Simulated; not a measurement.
# LaSi3Rh (I4mm): further runs

Runs on LaSi3Rh. Level: PBEsol+U. Tasks: projected density of states.

All numbers are computed with an electronic-structure code; they aren't measurements. Logs are shortened: lines on timing, memory, paths and dates and some standing lists are left out, and cuts for length are marked.

**1. Starting point**

It takes space group I4mm (No. 107, tetragonal). Conventional cell: a = 4.270 Å, b = 4.270 Å, c = 9.869 Å, α = 90.00°, β = 90.00°, γ = 90.00°. La (site symmetry 4mm) has 12 Si at 3.14 to 3.36 Å and 5 Rh at 3.38 to 3.40 Å as nearest neighbours. Rh (site symmetry 4mm) has 5 Si at 2.38 to 2.39 Å as nearest neighbours. Around Si (site symmetry 2mm) lie 2 Rh at 2.38 Å and 2 Si at 2.60 Å. Si (site symmetry 4mm) is surrounded by 1 Rh at 2.39 Å and 4 Si at 2.60 Å.

The cell is a database's computed one.

**2. Projected density of states, PBEsol+U**

File input.yaml:

```yaml
crystal:
  lattice:
    - [-2.13486789, 2.13486789, 4.93463177]
    - [2.13486789, -2.13486789, 4.93463177]
    - [2.13486789, 2.13486789, -4.93463177]
  atoms:
    - { symbol: La, position: [0.99949889, 0.99949889, 0.0] }
    - { symbol: Rh, position: [0.65453058, 0.65453058, 0.0] }
    - { symbol: Si, position: [0.76201892, 0.26201892, 0.5] }
    - { symbol: Si, position: [0.26201892, 0.76201892, 0.5] }
    - { symbol: Si, position: [0.41193168, 0.41193168, 0.0] }
hamiltonian:
  xc: pbesol
  pseudopotentials: { kind: paw }
  hubbard:
    sites:
      - { species: La, l: f, u_eff: 4.0 }
      - { species: Rh, l: d, u_eff: 4.0 }
kpoints:
  mp_grid: { grid: [9, 9, 9] }
scf:
  occupations: { method: fermi_dirac, width: 0.05 }
  n_extra_bands: 12
output:
  forces: true
  stress: true
  eigenvalues: true
  dos: { projected: true, de: 0.05, nscf_kmesh: { grid: [14, 14, 14] } }
  write_density: true
  write_potential: true
  elf: true
  volumetric_format: npy
```

Potentials or basis: built-in PAW.

Run with:

```sh
> dft run input.yaml --threads 2 --pin off --max-ram 5632MiB --backend cpu --events-out ev --progress --plain --runs-dir out
```

Log:

```text
Warning: RAYON_NUM_THREADS=2 ignored (pool sized by the plan → 2); use --threads N
La: projections on atomic orbitals take those of the free atom [Kr 4d10] 4f0 5s2 5p6 5d1 6s2, of charge +0.00 (hamiltonian.pseudopotentials.projection_atoms); the dataset's partial waves leave at most 1.9e-5 of an orbital's norm unspanned inside its sphere
Rh: projections on atomic orbitals take those of the free atom [Ar 3d10] 4s2 4p6 4d8 5s1, of charge +0.00 (hamiltonian.pseudopotentials.projection_atoms); the dataset's partial waves leave at most 8.9e-6 of an orbital's norm unspanned inside its sphere
Si: projections on atomic orbitals take those of the free atom [Ne] 3s2 3p2, of charge +0.00 (hamiltonian.pseudopotentials.projection_atoms); the dataset's partial waves leave at most 6.1e-8 of an orbital's norm unspanned inside its sphere
scf.n_extra_bands = 12 over 20 filled bands (N_el = 40.0): the run solves 32 bands
Engine: dft, aarch64-unknown-linux-gnu
Pseudopotentials: kind: paw
Pseudopotential: La, paw, valence charge 11, recommended cutoff 420 eV (normal), La.paw
Pseudopotential: Rh, paw, valence charge 17, recommended cutoff 420 eV (normal), Rh.paw
Pseudopotential: Si, paw, valence charge 4, recommended cutoff 420 eV (normal), Si.paw
Functional definition: PBEsol
  exchange = pbesol_x
  correlation = pbesol_c
Crystal: 5 atoms, lattice volume = 89.962 Å³
Basis set: ecut = 420 eV, 1753 PW (Γ), exchange–correlation on 80×80×80 points (8 copies of the dense FFT grid, shifted against one another)
Bands: 32, of which v1, the nominal top of the filled ones, is band 20 counted from 1 (19 counted from 0)
Symmetry: 8 space group operations
Space group: I4mm (ITA 107), of the structure as read, at distance tolerance 4.5e-5 Å
k-points: 75 of 729 (time reversal used)
Non-local potential: La, projectors of the file, l = 0: 3, l = 1: 2, l = 2: 2, l = 3: 3
Non-local potential: Rh, projectors of the file, l = 0: 3, l = 1: 2, l = 2: 2, l = 3: 1
Non-local potential: Si, projectors of the file, l = 0: 2, l = 1: 2, l = 2: 2
PAW form: soft (Blöchl's): semilocal exchange-correlation on the pseudo side does not see the compensation charge
PAW frozen core: La, regenerated for the run's functional, and the local potential with it (the file was generated under x = pbe(κ = 0.804, μ = 0.2195149727645171), c = pbe(β = 0.06672455060314922))
PAW frozen core: Rh, regenerated for the run's functional, and the local potential with it (the file was generated under x = pbe(κ = 0.804, μ = 0.2195149727645171), c = pbe(β = 0.06672455060314922))
PAW frozen core: Si, regenerated for the run's functional, and the local potential with it (the file was generated under x = pbe(κ = 0.804, μ = 0.2195149727645171), c = pbe(β = 0.06672455060314922))
PAW one-centre angular grid: La, 590 points (default); XC on 64 Gauss nodes
PAW one-centre angular grid: Rh, 590 points (default); XC on 64 Gauss nodes
PAW one-centre angular grid: Si, 110 points (default); XC on 64 Gauss nodes
Initial density: superposition of atomic densities (chi_scale 0.1, normalization cell, long waves kept (reshape's long-wave potential 0.00 eV rms))
Initial wavefunctions: pseudopotential atomic-orbital guess
Functional: x = pbesol(κ = 0.804, μ = 0.12345679012345678), c = pbesol(β = 0.046)
SCF iter   1: F=—  HF=-14370.514903 eV  |F-HF|=—  |Δ(HF+E_count)|=         —  Δρ=1.47e-1  dr2=3.43e1  ethr=3.10e-3  ⟨swp⟩=5.5  Hψ=10376  notcnv=0  defer=6
preconditioner: auto → Kerker (q_TF=auto, 2.384 Å⁻¹)  [metal: Δε(μ)=0.015 eV  Ē_g=9.189 eV  σ=0.050 eV  W_gap=0.08  n_scr=14 (ndim 8)  ℏωp=21.4 eV  f_vac=0.000  D(μ)=2.59/eV (n_scr^D=14)]
SCF iter   2: F=—  HF=-14366.468313 eV  |F-HF|=—  |Δ(HF+E_count)|=    4.05e0  Δρ=6.05e-2  dr2=4.38e0  ethr=3.10e-3  ⟨swp⟩=4.0  Hψ=6610  notcnv=0  defer=352
SCF iter   3: F=—  HF=-14366.145373 eV  |F-HF|=—  |Δ(HF+E_count)|=   3.23e-1  Δρ=2.05e-2  dr2=5.73e-1  ethr=3.10e-3  ⟨swp⟩=2.0  Hψ=4913  notcnv=0  defer=420
SCF iter   4: F=—  HF=-14366.142762 eV  |F-HF|=—  |Δ(HF+E_count)|=   2.61e-3  Δρ=5.37e-3  dr2=4.71e-2  ethr=1.43e-3  ⟨swp⟩=2.9  Hψ=3462  notcnv=0  defer=420
SCF iter   5: F=—  HF=-14366.137971 eV  |F-HF|=—  |Δ(HF+E_count)|=   4.79e-3  Δρ=2.50e-3  dr2=1.09e-2  ethr=1.18e-4  ⟨swp⟩=2.1  Hψ=3102  notcnv=0  defer=414
SCF iter   6: F=—  HF=-14366.136754 eV  |F-HF|=—  |Δ(HF+E_count)|=   1.22e-3  Δρ=3.41e-4  dr2=2.41e-4  ethr=2.72e-5  ⟨swp⟩=2.1  Hψ=2874  notcnv=0  defer=414
SCF iter   7: F=—  HF=-14366.136712 eV  |F-HF|=—  |Δ(HF+E_count)|=   4.17e-5  Δρ=6.44e-5  dr2=4.40e-6  ethr=6.02e-7  ⟨swp⟩=2.1  Hψ=2704  notcnv=0  defer=414
SCF iter   8: F=—  HF=-14366.136712 eV  |F-HF|=—  |Δ(HF+E_count)|=   1.56e-7  Δρ=2.04e-5  dr2=4.11e-7  ethr=1.10e-8  ⟨swp⟩=2.0  Hψ=3374  notcnv=0  defer=414
SCF iter   9: F=-14366.136712 eV  HF=-14366.136712 eV  |F-HF|=4.26e-10  |Δ(HF+E_count)|=   4.22e-8  Δρ=2.21e-6  dr2=4.57e-9  ethr=2.50e-10  ⟨swp⟩=15.4  Hψ=19021  notcnv=0
SCF 1 converged in 9 iterations: F = -14366.136712 eV  dr2 = 4.57e-9
NSCF: frozen V_eff on 244 k-points
SCF converged after 9 iterations
Free energy (F): -14366.136712 eV
Harris-Foulkes:  -14366.136712 eV  (|F-HF|=4.26e-10)
Internal energy: -14366.122912 eV  (E = F + TS)
E sigma→0 (E₀):  -14366.129812 eV
Entropy (-TS):   -0.013800 eV (-2.760 meV/atom)
Fermi energy:    12.829026 eV
--- Per-component energies (eV) ---
  E_band       = -186.213174
  E_kinetic    = 896.338291
  E_local      = -3088.208248  (includes V_loc(G=0)·N_el)
  E_nonlocal   = 528.914261
  E_hartree    = 1203.033010
  E_xc         = -528.410155
  E_vxc        = -572.782005  (∫ρ·V_xc dr)
  E_hubbard    = 2.680674  (on-site DFT+U / exact-exchange correction)
  E_vhub       = -12.015110  (the Hubbard potential's part of the band-sum identity)
  E_paw        = -10348.828749  (= ΣΔE_a)
  E_vpaw       = -344.526237  (= ΣTr[D̂ρ^β])
  E_aug_tail   = 0.000897  (compensation charges beyond the density's cutoff)
  E_ewald      = -3032.183283
  E_core_change = 0.540391  (= ΣΔE_core)
  E_smearing   = -0.013800  (= −TS)
  E_closure    = -0.000000  (closes the sum)
  Σ components = -14366.136712   (vs F -14366.136712, Δ=0.00e0)
--- Forces (eV/Å), atoms counted from 1 ---
  atom   1  La     0.00000000    -0.00000000     0.10228668
  atom   2  Rh     0.00000000     0.00000000     0.15130875
  atom   3  Si     0.00000000     0.00000000    -0.13582281
  atom   4  Si    -0.00000000    -0.00000000    -0.13582281
  atom   5  Si    -0.00000000    -0.00000000     0.01804352
  max |Σ_I F_I| component: 6.66e-6 eV/Å
--- Stress (GPa, compression-positive) ---
       -2.191767       0.000000      -0.000000
        0.000000      -2.191767       0.000000
       -0.000000       0.000000      -2.302307
  P = ⅓ Tr σ = -2.2286 GPa (-22.286 kbar)
--- Band table (eV; the first three rows and the last of 75) ---
  k-point 0: bands = ["-64.6605", "-32.6785", "-32.6785", "-32.6660", "-19.8432", "-3.7334", "-3.4847", "-3.4847", "1.3114", "6.2549", "6.2779", "7.6141", "7.6141", "9.1159", "9.3375", "9.4795", "9.9332", "10.7616", "10.7616", "13.3045", "13.3045", "13.9582", "14.2075", "15.3033", "16.3034", "16.3034", "16.6930", "16.7532", "16.7792", "16.9238", "16.9238", "17.2407"]
  k-point 1: bands = ["-64.6605", "-32.6787", "-32.6787", "-32.6659", "-19.8394", "-3.7238", "-3.5391", "-3.5194", "1.5417", "5.8842", "6.2536", "7.4357", "7.7710", "9.0274", "9.5798", "9.6986", "9.8016", "11.0293", "11.0966", "12.0596", "12.8247", "14.1378", "14.8567", "15.8773", "16.0476", "16.2212", "16.6831", "16.7544", "16.7768", "16.9266", "16.9665", "17.1583"]
  k-point 2: bands = ["-64.6605", "-32.6795", "-32.6794", "-32.6656", "-19.8302", "-3.7121", "-3.6392", "-3.6057", "2.1420", "5.2197", "6.0867", "7.4354", "8.1256", "8.6985", "9.4402", "9.4970", "10.0506", "10.6823", "11.3800", "11.7243", "13.0468", "14.5659", "15.4516", "15.7866", "16.0565", "16.0717", "16.5978", "16.7145", "16.7532", "16.8837", "16.9418", "17.1340"]
  k-point 74: bands = ["-64.6608", "-32.6788", "-32.6784", "-32.6659", "-19.8401", "-3.8738", "-3.5357", "-3.4845", "2.2246", "5.3050", "5.8767", "7.8837", "8.0133", "8.0810", "9.1058", "9.7097", "10.1146", "10.8194", "12.8084", "13.4575", "13.7233", "14.3274", "14.5555", "14.9365", "15.2990", "15.8082", "16.0376", "16.2815", "16.3584", "16.5524", "16.8328", "16.8849"]
Occupation matrices written to <dir>
```

Run time: 56 s. Hardware: 2 threads of Arm Neoverse V2, shared host; peak memory 1 GiB.

What came out:

```
Free energy                          : -14366.1367 eV
Pressure                             : -2.2 GPa
Largest force                        : 0.151 eV/Å
Band gap on the k mesh               : none (metal or under the smearing width)
Density of states at the Fermi level : 1.94 states/eV per cell
```

Forces on the atoms (eV/Å):
```
La   0.000  0.000  0.102
Rh   0.000  0.000  0.151
Si   0.000  0.000 -0.136
Si   0.000  0.000 -0.136
Si   0.000  0.000  0.018
```

Stress tensor (GPa, compression positive):
```
-2.19  0.00  0.00
 0.00 -2.19  0.00
 0.00  0.00 -2.30
```

States per cell in windows of 1 eV (zero at the Fermi level; states under -8 eV left out):
| from (eV) | total | La 4f | Si 3p | Rh 4d | La 5d | Si 3s | La 6s |
| --- | --- | --- | --- | --- | --- | --- | --- |
| -8.0 | 1.36 | 0.00 | 0.27 | 0.18 | 0.12 | 0.68 | 0.01 |
| -7.0 | 1.53 | 0.01 | 0.27 | 0.31 | 0.12 | 0.72 | 0.02 |
| -6.0 | 1.31 | 0.00 | 0.60 | 0.52 | 0.07 | 0.05 | 0.03 |
| -5.0 | 4.66 | 0.01 | 1.42 | 2.72 | 0.21 | 0.08 | 0.06 |
| -4.0 | 3.97 | 0.01 | 0.88 | 2.52 | 0.25 | 0.11 | 0.03 |
| -3.0 | 3.55 | 0.02 | 1.45 | 1.29 | 0.44 | 0.16 | 0.04 |
| -2.0 | 2.74 | 0.03 | 1.25 | 0.54 | 0.59 | 0.16 | 0.03 |
| -1.0 | 1.69 | 0.04 | 0.74 | 0.27 | 0.35 | 0.17 | 0.02 |
| 0.0 | 1.61 | 0.06 | 0.66 | 0.20 | 0.41 | 0.14 | 0.02 |
| 1.0 | 2.28 | 0.13 | 0.63 | 0.21 | 0.85 | 0.23 | 0.02 |
| 2.0 | 3.98 | 0.58 | 1.04 | 0.32 | 1.29 | 0.37 | 0.07 |
| 3.0 | 9.42 | 6.28 | 0.98 | 0.17 | 1.14 | 0.32 | 0.09 |
| 4.0 | 6.82 | 5.02 | 0.51 | 0.05 | 0.75 | 0.24 | 0.07 |
| 5.0 | 0.00 | 0.00 | 0.00 | 0.00 | 0.00 | 0.00 | 0.00 |
| 6.0 | 0.00 | 0.00 | 0.00 | 0.00 | 0.00 | 0.00 | 0.00 |
| 7.0 | 0.00 | 0.00 | 0.00 | 0.00 | 0.00 | 0.00 | 0.00 |

Eigenvalues of the final occupation matrices:
```tsv
site	spin	trace	eigenvalues
site 1	1	0.06	0.00 0.00 0.01 0.01 0.01 0.01 0.01
site 2	1	4.28	0.81 0.85 0.86 0.86 0.90
```

Caveat: the magnetic or orbital state may not be the lowest; U without spin polarisation on a metal has little footing; the PAW data sets come from PBE, with cores solved anew for the run's functional, which leaves a small shift of forces and pressure; the U is typed as a test and isn't derived for this compound; the density of states is complete only up to the lowest level of the last band computed.

**3. Projected density of states, PBEsol+U**

Edit input.yaml of step 2 so:

```diff
@@ -16,4 +16,4 @@
     sites:
-      - { species: La, l: f, u_eff: 4.0 }
-      - { species: Rh, l: d, u_eff: 4.0 }
+      - { species: La, l: f, u_eff: 5.0 }
+      - { species: Rh, l: d, u_eff: 5.0 }
 kpoints:
@@ -28,5 +28 @@
   dos: { projected: true, de: 0.05, nscf_kmesh: { grid: [14, 14, 14] } }
-  write_density: true
-  write_potential: true
-  elf: true
-  volumetric_format: npy
```

Potentials or basis: built-in PAW.

Run with:

```sh
> dft run input.yaml --threads 2 --pin off --max-ram 5632MiB --backend cpu --events-out ev --progress --plain --runs-dir out
```

It took 53 s on 2 threads of Arm Neoverse V2, shared host; peak memory 0.95 GiB.

Results (log left out):

| Quantity | Value |
| --- | --- |
| Free energy | -14365.4791 eV |
| Pressure | -2.1 GPa |
| Largest force | 0.180 eV/Å |
| Band gap on the k mesh | none (metal or under the smearing width) |
| Density of states at the Fermi level | 1.95 states/eV per cell |

Forces on the atoms (eV/Å):
```
La   0.000  0.000  0.129
Rh   0.000  0.000  0.180
Si   0.000  0.000 -0.152
Si   0.000  0.000 -0.152
Si   0.000  0.000 -0.006
```

Levels at points of the mesh, in eV from the Fermi level:
| k point | band 17 | band 18 | band 19 | band 20 | band 21 | band 22 | band 23 | band 24 |
| --- | --- | --- | --- | --- | --- | --- | --- | --- |
| (0.00, 0.00, 0.00) | -2.96 | -2.15 | -2.15 | 0.52 | 0.52 | 1.12 | 1.37 | 2.48 |

States per cell in windows of 1 eV (zero at the Fermi level; states under -8 eV left out):
| from (eV) | total | La 4f | Si 3p | Rh 4d | La 5d | Si 3s | La 6s |
| --- | --- | --- | --- | --- | --- | --- | --- |
| -8.0 | 1.37 | 0.00 | 0.27 | 0.20 | 0.12 | 0.68 | 0.01 |
| -7.0 | 1.53 | 0.01 | 0.26 | 0.33 | 0.11 | 0.71 | 0.02 |
| -6.0 | 1.64 | 0.00 | 0.70 | 0.72 | 0.08 | 0.04 | 0.04 |
| -5.0 | 4.71 | 0.01 | 1.28 | 2.94 | 0.20 | 0.08 | 0.06 |
| -4.0 | 3.92 | 0.01 | 0.90 | 2.42 | 0.27 | 0.13 | 0.03 |
| -3.0 | 3.26 | 0.02 | 1.43 | 1.05 | 0.42 | 0.15 | 0.04 |
| -2.0 | 2.67 | 0.02 | 1.25 | 0.48 | 0.59 | 0.17 | 0.03 |
| -1.0 | 1.67 | 0.03 | 0.74 | 0.25 | 0.36 | 0.17 | 0.02 |
| 0.0 | 1.60 | 0.04 | 0.67 | 0.19 | 0.41 | 0.14 | 0.02 |
| 1.0 | 2.23 | 0.09 | 0.64 | 0.20 | 0.85 | 0.23 | 0.02 |
| 2.0 | 3.65 | 0.31 | 1.02 | 0.30 | 1.29 | 0.37 | 0.07 |
| 3.0 | 4.97 | 1.48 | 1.16 | 0.18 | 1.27 | 0.35 | 0.10 |
| 4.0 | 11.68 | 9.38 | 0.65 | 0.07 | 0.91 | 0.27 | 0.08 |
| 5.0 | 0.00 | 0.00 | 0.00 | 0.00 | 0.00 | 0.00 | 0.00 |
| 6.0 | 0.00 | 0.00 | 0.00 | 0.00 | 0.00 | 0.00 | 0.00 |
| 7.0 | 0.00 | 0.00 | 0.00 | 0.00 | 0.00 | 0.00 | 0.00 |

Eigenvalues of the final occupation matrices:
```csv
site,spin,trace,eigenvalues
site 1,1,0.05,0.00 0.00 0.01 0.01 0.01 0.01 0.01
site 2,1,4.31,0.81 0.86 0.87 0.87 0.90
```

Caveat: the magnetic or orbital state may not be the lowest; U without spin polarisation on a metal has little footing; the PAW data sets come from PBE, with cores solved anew for the run's functional, which leaves a small shift of forces and pressure; the U is typed as a test and isn't derived for this compound; the density of states is complete only up to the lowest level of the last band computed.
